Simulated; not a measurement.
# CrI2 (C2/m): U = 1.5 eV on Cr d

Method: DFT, PBEsol+U, PAW with the program's default frozen-core files, scalar-relativistic.

Command: `dft run input.yaml --threads 2 --pin off --max-ram 6144MiB --backend cpu --events-out ev --progress --plain --runs-dir out`

```yaml
crystal:
  lattice:
    - [3.935452, -1.973483, 0.0]
    - [3.935452, 1.973483, 0.0]
    - [-3.472495, 0.0, 7.313896]
  atoms:
    - { symbol: Cr, position: [0.0, 0.0, 0.0], spin: 3.0 }
    - { symbol: I, position: [0.276363, 0.276363, 0.776738] }
    - { symbol: I, position: [0.723637, 0.723637, 0.223262] }
magnetization:
  spin_polarized: true
kpoints:
  mp_grid: { grid: [6, 6, 3] }
scf:
  occupations: { method: fermi_dirac, width: 0.02 }
hamiltonian:
  xc: pbesol
  pseudopotentials: { kind: paw }
  hubbard: { sites: [{ species: Cr, l: d, u_eff: 1.5 }] }
output:
  forces: true
  stress: true
  eigenvalues: true
  hubbard: { sites: [{ species: Cr, l: d }] }
  populations: true
  write_density: true
  write_potential: true
  elf: true
  volumetric_format: npy
```

Output:

```
Cr: projections on atomic orbitals take those of the free atom [Ne] 3s2 3p6 3d5 4s1, of charge +0.00 (hamiltonian.pseudopotentials.projection_atoms); the dataset's partial waves leave at most 7.0e-7 of an orbital's norm unspanned inside its sphere
I: projections on atomic orbitals take those of the free atom [Kr] 4d10 5s2 5p5, of charge +0.00 (hamiltonian.pseudopotentials.projection_atoms); the dataset's partial waves leave at most 9.4e-6 of an orbital's norm unspanned inside its sphere
Engine: dft
Pseudopotentials: kind: paw
Pseudopotential: Cr, paw, valence charge 14, recommended cutoff 420 eV (normal), Cr.paw
Pseudopotential: I, paw, valence charge 17, recommended cutoff 420 eV (normal), I.paw
Functional definition: PBEsol
  exchange = pbesol_x
  correlation = pbesol_c
Crystal: 3 atoms, lattice volume = 113.607 Å³
Basis set: ecut = 420 eV, 2221 PW (Γ), exchange–correlation on 60×60×120 points (8 copies of the dense FFT grid, shifted against one another)
Bands: 31, of which v1, the nominal top of the filled ones, is band 24 counted from 1 (23 counted from 0)
Symmetry: 4 space group operations
Space group: C2/m (ITA 12), of the structure as read, at distance tolerance 4.8e-5 Å
Magnetic group: BNS 12.58 (UNI 65), of the structure as read, at distance tolerance 4.8e-5 Å
k-points: 34 of 108
Non-local potential: Cr, projectors of the file, l = 0: 3, l = 1: 2, l = 2: 3, l = 3: 1
Non-local potential: I, projectors of the file, l = 0: 2, l = 1: 2, l = 2: 2, l = 3: 2
PAW form: soft (Blöchl's): semilocal exchange-correlation on the pseudo side does not see the compensation charge
PAW frozen core: Cr, regenerated for the run's functional, and the local potential with it (the file was generated under x = pbe(κ = 0.804, μ = 0.2195149727645171), c = pbe(β = 0.06672455060314922))
PAW frozen core: I, regenerated for the run's functional, and the local potential with it (the file was generated under x = pbe(κ = 0.804, μ = 0.2195149727645171), c = pbe(β = 0.06672455060314922))
PAW one-centre angular grid: Cr, 590 points (default); XC on 64 Gauss nodes
PAW one-centre angular grid: I, 590 points (default); XC on 64 Gauss nodes
Initial density: superposition of atomic densities (chi_scale 0.1, normalization cell, long waves kept (reshape's long-wave potential 0.13 eV rms))
Starting moments: Σ|m| = 3 μB on 1 of 3 sites
Initial wavefunctions: pseudopotential atomic-orbital guess
Functional: x = pbesol(κ = 0.804, μ = 0.12345679012345678), c = pbesol(β = 0.046)
SCF iter   1: F=—  HF=-18213.750977 eV  |F-HF|=—  |Δ(HF+E_count)|=         —  Δρ=4.03e-2 (↑4.03e-2 ↓1.95e-2)  dr2=4.38e0  dr2_m=6.57e-1  M=4.000 μB ∫|m|=4.348 μB  β_m=1.00  ethr=3.10e-3  ⟨swp⟩=7.9  Hψ=9831  notcnv=0
preconditioner: auto → Resta (q_TF=auto, 2.363 Å⁻¹)  ε∞=4.6  [insulator: Δε(μ)=0.261 eV  Ē_g=8.207 eV  σ=0.020 eV  W_gap=1.00  n_scr=28 (ndim 8)  ℏωp=15.6 eV  f_vac=0.179  D(μ)=0.01/eV (n_scr^D=0)  ε∞_Penn≈4.6]
spin=Collinear: Resta preconditioning applied to the charge; magnetization (m = ρ↑ − ρ↓) channel mixes plain (no charge-response kernel on spin).
SCF iter   2: F=—  HF=-18213.511825 eV  |F-HF|=—  |Δ(HF+E_count)|=   2.39e-1  Δρ=1.48e-2 (↑1.48e-2 ↓8.30e-3)  dr2=7.12e-1  dr2_m=2.72e-2  M=4.000 μB ∫|m|=4.396 μB  β_m=1.00  ethr=3.10e-3  ⟨swp⟩=3.2  Hψ=3833  notcnv=0  defer=109
SCF iter   3: F=—  HF=-18213.649148 eV  |F-HF|=—  |Δ(HF+E_count)|=   1.37e-1  Δρ=6.92e-3 (↑6.92e-3 ↓6.16e-3)  dr2=2.20e-1  dr2_m=2.34e-3  M=4.000 μB ∫|m|=4.432 μB  β_m=1.00  ethr=1.48e-3  ⟨swp⟩=2.4  Hψ=2751  notcnv=0  defer=109
SCF iter   4: F=—  HF=-18213.700723 eV  |F-HF|=—  |Δ(HF+E_count)|=   5.16e-2  Δρ=2.53e-3 (↑2.53e-3 ↓1.80e-3)  dr2=1.24e-2  dr2_m=1.41e-3  M=4.000 μB ∫|m|=4.445 μB  β_m=1.00  ethr=4.58e-4  ⟨swp⟩=3.1  Hψ=3397  notcnv=0  defer=109
SCF iter   5: F=—  HF=-18213.751861 eV  |F-HF|=—  |Δ(HF+E_count)|=   5.11e-2  Δρ=1.86e-3 (↑1.86e-3 ↓7.08e-4)  dr2=9.52e-3  dr2_m=4.75e-4  M=4.000 μB ∫|m|=4.431 μB  β_m=0.30  ethr=2.57e-5  ⟨swp⟩=2.8  Hψ=4417  notcnv=0  defer=113
Mixer restart at iter 5: flushing history
spin-set hold released at iteration 5 (site moments contracting): the magnetisation degrees of freedom join the quasi-Newton model from the next iteration; the mixer history was flushed
[...]
SCF iter  10: F=—  HF=-18213.815626 eV  |F-HF|=—  |Δ(HF+E_count)|=   5.32e-5  Δρ=1.58e-5 (↑1.58e-5 ↓1.42e-5)  dr2=3.08e-6  dr2_m=1.72e-8  M=4.000 μB ∫|m|=4.403 μB  β_m=0.94  ethr=5.15e-8  ⟨swp⟩=2.0  Hψ=2827  notcnv=0  defer=114
SCF iter  11: F=—  HF=-18213.815635 eV  |F-HF|=—  |Δ(HF+E_count)|=   8.52e-6  Δρ=8.45e-6 (↑8.45e-6 ↓6.80e-6)  dr2=2.53e-7  dr2_m=2.57e-8  M=4.000 μB ∫|m|=4.403 μB  β_m=0.95  ethr=6.41e-9  ⟨swp⟩=2.1  Hψ=2770  notcnv=0  defer=114
iter 12 met the thresholds in force, and the SCF goes on: an eigenvalue changes by 0.90 meV, over its tolerance of 0.50 meV (output.eigenvalues, Limitations)
SCF iter  12: F=-18213.815636 eV  HF=-18213.815636 eV  |F-HF|=3.16e-8  |Δ(HF+E_count)|=   8.02e-7  Δρ=4.43e-6 (↑4.43e-6 ↓1.98e-6)  dr2=3.78e-8  dr2_m=7.05e-9  M=4.000 μB ∫|m|=4.403 μB  β_m=0.98  ethr=2.08e-10  ⟨swp⟩=16.0  Hψ=16566  notcnv=0
iter 13 met the thresholds in force, and the SCF goes on: an eigenvalue changes by 0.54 meV, over its tolerance of 0.50 meV (output.eigenvalues, Limitations)
SCF iter  13: F=-18213.815636 eV  HF=-18213.815636 eV  |F-HF|=4.92e-9  |Δ(HF+E_count)|=   6.15e-8  Δρ=2.29e-6 (↑2.29e-6 ↓5.92e-7)  dr2=8.22e-9  dr2_m=9.25e-10  M=4.000 μB ∫|m|=4.403 μB  β_m=1.00  ethr=7.88e-11  ⟨swp⟩=6.6  Hψ=12374  notcnv=0
Mixer restart at iter 13: flushing history
SCF iter  14: F=-18213.815636 eV  HF=-18213.815636 eV  |F-HF|=1.20e-7  |Δ(HF+E_count)|=   2.48e-8  Δρ=7.08e-6 (↑7.08e-6 ↓2.18e-6)  dr2=1.22e-7  dr2_m=6.58e-9  M=4.000 μB ∫|m|=4.403 μB  β_m=1.00  ethr=1.71e-11  ⟨swp⟩=2.8  Hψ=3875  notcnv=0  κ⁻¹=1.0e0(r=1)
SCF iter  15: F=-18213.815636 eV  HF=-18213.815636 eV  |F-HF|=2.23e-9  |Δ(HF+E_count)|=   2.27e-8  Δρ=4.08e-7 (↑4.08e-7 ↓3.30e-7)  dr2=2.50e-9  dr2_m=8.93e-12  M=4.000 μB ∫|m|=4.403 μB  ethr=1.71e-11  ⟨swp⟩=6.0  Hψ=11125  notcnv=0
SCF 1 converged in 15 iterations: F = -18213.815636 eV  dr2 = 2.50e-9
  greatest PAW one-centre occupation: 1.000 electrons in one spin orbital (limit 2), on the Cr atom at site 0 (counted from 0), in its partial waves of l = 0
SCF converged after 15 iterations
an eigenvalue changed by more than its tolerance at an iteration that met the thresholds in force, so the SCF went on 2 times, its first undamped step at iteration 13: the last check found none over its tolerance
Magnetization: 4.0000 μB (26.0000 up, 22.0000 down)
Absolute magnetization: 4.4043 μB (∫|ρ↑−ρ↓|, with the PAW one-centre terms)
Spin contamination: 0.0816 ħ² per cell (⟨S²⟩ above its minimum at these occupations)
Per-site moments (μB) at R_I (Å): [(3.6974937399744885, 1.132022931046269), (-0.059110569647021674, 1.132022931046269), (-0.05911056964702166, 1.132022931046269)]
Free energy (F): -18213.815636 eV
Harris-Foulkes:  -18213.815636 eV  (|F-HF|=2.23e-9)
Internal energy: -18213.815636 eV  (E = F + TS)
E sigma→0 (E₀):  -18213.815636 eV
Fermi energy:    5.797760 eV
--- Per-component energies (eV) ---
  E_band       = -1116.073475
  E_kinetic    = 718.484415
  E_local      = -7093.964914  (includes V_loc(G=0)·N_el)
  E_nonlocal   = -89.664269
  E_hartree    = 3431.092410
  E_xc         = -388.986078
  E_vxc        = -429.113939  (∫ρ·V_xc dr)
  E_hubbard    = 0.462071  (on-site DFT+U / exact-exchange correction)
  E_vhub       = -2.667779  (the Hubbard potential's part of the band-sum identity)
  E_paw        = -10646.348339  (= ΣΔE_a)
  E_vpaw       = -1081.330325  (= ΣTr[D̂ρ^β])
  E_aug_tail   = 0.000350  (compensation charges beyond the density's cutoff)
  E_ewald      = -4145.875565
  E_core_change = 0.984284  (= ΣΔE_core)
  E_smearing   = -0.000000  (= −TS)
  E_closure    = 0.000000  (closes the sum)
  Σ components = -18213.815636   (vs F -18213.815636, Δ=0.00e0)
--- Forces (eV/Å), atoms counted from 1 ---
  atom   1  Cr     0.00000000     0.00000000     0.00000000
  atom   2  I      0.02037318     0.00000000     0.15784848
  atom   3  I     -0.02037318     0.00000000    -0.15784848
  max |Σ_I F_I| component: 2.78e-17 eV/Å
--- Stress (GPa, compression-positive) ---
       -1.154455       0.000000      -0.071769
        0.000000      -1.330169       0.000000
       -0.071769       0.000000      -0.998732
  P = ⅓ Tr σ = -1.1611 GPa (-11.611 kbar)
--- Band table (eV; the first three rows and the last of 68) ---
  k-point 0 ↑: bands = ["-66.6977", "-39.4098", "-39.4033", "-39.3992", "-39.3985", "-39.3494", "-39.3491", "-39.3373", "-39.3369", "-39.3290", "-39.3279", "-38.3000", "-38.2985", "-37.9848", "-7.7313", "-7.0744", "0.7536", "2.3141", "2.5663", "3.4791", "3.8054", "4.0190", "4.0217", "4.1498", "4.2258", "5.3607", "6.7582", "8.4095", "8.9328", "10.9782", "12.5712"]
  k-point 1 ↑: bands = ["-66.6977", "-39.4099", "-39.4033", "-39.3992", "-39.3985", "-39.3494", "-39.3491", "-39.3373", "-39.3369", "-39.3290", "-39.3279", "-38.3000", "-38.2985", "-37.9848", "-7.6917", "-7.1287", "1.0099", "2.3392", "2.5739", "3.3482", "3.5556", "3.8061", "4.0515", "4.1274", "4.1544", "5.4242", "6.7775", "9.0214", "9.2118", "10.8948", "12.1159"]
  k-point 2 ↑: bands = ["-66.6976", "-39.4084", "-39.4049", "-39.3988", "-39.3979", "-39.3495", "-39.3492", "-39.3372", "-39.3369", "-39.3285", "-39.3283", "-38.3007", "-38.2989", "-37.9848", "-7.5777", "-7.0145", "1.0126", "2.1887", "2.4171", "2.6506", "3.3014", "3.8282", "3.9305", "4.1885", "4.6095", "5.1224", "6.3100", "9.4052", "9.4939", "11.1226", "12.0232"]
  k-point 33 ↓: bands = ["-62.9507", "-39.4253", "-39.4234", "-39.4213", "-39.4205", "-39.3577", "-39.3576", "-39.3453", "-39.3449", "-39.3315", "-39.3315", "-34.7985", "-34.7907", "-33.8742", "-7.2494", "-7.0788", "1.2487", "1.7449", "2.9772", "3.2902", "3.3507", "3.6408", "7.6066", "8.5511", "9.0333", "9.0361", "9.4022", "10.2235", "10.6258", "11.3722", "12.3280"]
Occupation matrices written to <dir>
--- Löwdin populations: 3 sites ---
  site symbol       q [e]    m [muB]
     0     Cr     13.3517     4.1122
     1      I     17.2434    -0.0826
     2      I     17.2434    -0.0826
  spilling = 0.003366 (of n_electrons = 48.000000)
--- Occupation matrices: 1 shell (run DFT+U table (all-electron-ortho-atomic); ε = 5.98e-4) ---
  Cr0 d_3D: site group C2h (2/m)
  Cr0 d_3D up     Tr n = 4.4046  λ = 0.440 0.983 0.992 0.994 0.995  [yz 0.74 Bg(1.00) | xz 0.58 Ag(1.00) | z2 0.49 Ag(1.00) | 2× xy 0.37 Ag(0.50)]
  Cr0 d_3D dn     Tr n = 0.3846  λ = 0.032 0.035 0.046 0.069 0.203  [z2 0.57 Ag(1.00) | xy 0.73 Bg(1.00) | z2 0.42 Ag(1.00) | xz 0.52 Ag(1.00) | yz 0.73 Bg(1.00)]
  Tr n, λ and their labels are of the run-group-symmetrised matrices; stabiliser: 4 of 8 elements of G0×{1,Θ} (closed), max defect 8.5e-16 at τ = 1.3e-4
```

occupations.tsv:

```
# site	symbol	l	channel	k	occupation	cluster	real_ylm_label	real_ylm_weight	cubic_label	cubic_weight	pseudocubic_irrep	site_irrep	w_site_irrep	cell_site_irrep	w_cell_site_irrep
# projection_atom_Cr: [Ne] 3s2 3p6 3d5 4s1
# projection_atom_I: [Kr] 4d10 5s2 5p5
# site_irrep/w_site_irrep = the cluster's dominant irrep under the shell's site group (Mulliken, in the setting of the per-shell frame z, x; double-valued rows on a spinor block under rep=spin_orbital) and its weight, the cluster's purity; - without a site group
# cell_site_irrep/w_cell_site_irrep = the same under the site's group on the run's cell, the crystal's operations that keep its lattice, with its own per-shell comment where it differs; - as there, and where that group is no smaller or either group is refused
# basis = run DFT+U table (all-electron-ortho-atomic)
# labels = run-group-symmetrised matrices
# epsilon = 0.00059775 provisional = false under_converged = false
# stabiliser = 4/8 closed max_defect = 8.5136e-16 tolerance = 0.0001268
# site 0 Cr l=2_3D: orbit=0, site group C2h (2/m), |G|=4, z=[0.000000, -1.000000, 0.000000], x=[1.000000, 0.000000, 0.000000], rep=spin
0	Cr	2_3D	up	0	0.440241	0	yz	0.7388	yz	0.7388	-	Bg	1.0000	-	-
0	Cr	2_3D	up	1	0.982926	1	xz	0.5769	xz	0.5769	-	Ag	1.0000	-	-
0	Cr	2_3D	up	2	0.992395	2	z2	0.4875	z2	0.4875	-	Ag	1.0000	-	-
0	Cr	2_3D	up	3	0.994498	3	xy	0.3694	xy	0.3694	-	Ag	0.5000	-	-
0	Cr	2_3D	up	4	0.994541	3	xy	0.3694	xy	0.3694	-	Ag	0.5000	-	-
# Tr n = 4.404600
0	Cr	2_3D	dn	0	0.032164	0	z2	0.5727	z2	0.5727	-	Ag	1.0000	-	-
0	Cr	2_3D	dn	1	0.035010	1	xy	0.7326	xy	0.7326	-	Bg	1.0000	-	-
0	Cr	2_3D	dn	2	0.045754	2	z2	0.4169	z2	0.4169	-	Ag	1.0000	-	-
0	Cr	2_3D	dn	3	0.069024	3	xz	0.5156	xz	0.5156	-	Ag	1.0000	-	-
0	Cr	2_3D	dn	4	0.202679	4	yz	0.7326	yz	0.7326	-	Bg	1.0000	-	-
# Tr n = 0.384632
```

populations.tsv:

```
# site	symbol	l	j	q_up	q_dn
# orbitals = lowdin
# n_electrons = 48.000000
# spilling = 0.003366
# projection_atom_Cr: [Ne] 3s2 3p6 3d5 4s1
# projection_atom_I: [Kr] 4d10 5s2 5p5
0	Cr	0_3S	-	0.998921	0.999132
0	Cr	0_4S	-	0.327942	0.234590
0	Cr	1_3P	-	2.999532	2.999718
0	Cr	2_3D	-	4.405526	0.386304
1	I	0_5S	-	0.963443	0.959156
1	I	1_5P	-	2.617207	2.704337
1	I	2_4D	-	4.999753	4.999486
2	I	0_5S	-	0.963443	0.959156
2	I	1_5P	-	2.617207	2.704337
2	I	2_4D	-	4.999753	4.999486
```

Site moments (μB): Cr1 3.70, I2 -0.06, I3 -0.06. Cell moment 4.00 μB.

The magnetic group in the log treats spin as a scalar label, without spin–orbit coupling.

The PAW files were made with PBE; the program remakes their cores once for the run's functional and then keeps them frozen. Spin–orbit coupling is left out although heavy atoms are present. None of this fixes the real material's magnetic order: only patterns that fit the cell were computed, without spin fluctuations and on one mesh and smearing, with a functional that can overstate moments.

It took 15 s on 2 threads of Arm Neoverse V2, with other jobs on the host, peak memory 0.58 GiB.
